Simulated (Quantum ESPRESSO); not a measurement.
Crystal: InP.

```
CELL_PARAMETERS angstrom
4.16811 0.00000 0.00000
-2.08406 3.60969 0.00000
0.00000 0.00000 6.83999
ATOMIC_POSITIONS crystal
In 0.33333 0.66667 0.00020
In 0.66667 0.33333 0.50020
P 0.33333 0.66667 0.37480
P 0.66667 0.33333 0.87480
```

Measurements of this composition are mostly on another form, of space group No. 216.

Base run:

| Quantity | Value |
| --- | --- |
| Program | Quantum ESPRESSO 7.5 |
| Functional | AM05 |
| Potentials or basis | PseudoDojo 0.4.1 SR PBE standard |
| Cutoff | 952 eV |
| Density cutoff | 3810 eV |
| k mesh | 6 × 6 × 4, shifted |
| Occupations | fermi-dirac, width 0.05 eV |
| Spin | no spin polarisation |

Its results: pressure -0.3 GPa; largest force 0.007 eV/Å; electronic dielectric tensor (diagonal) 13.05, 13.05, 10.26.

Question: The run is repeated on the same cell with these changes: functional from AM05 to BLYP. What comes out?

Answer: Pressure 5.2 GPa; largest force 0.009 eV/Å; electronic dielectric tensor (diagonal) 12.95, 12.95, 10.07.

BLYP binds less tightly than AM05, so the same cell stands under more pressure.

Caveats: the potentials were made for another functional, which shifts forces and pressure; the cell is more than 3 GPa from zero pressure, which shifts response properties (some runs).

Run times: two timed runs behind this (inputs of 4 atoms) took 13 min of wall time each, on one thread of Arm Neoverse V1. The hosts were shared with other jobs, which can slow a run.
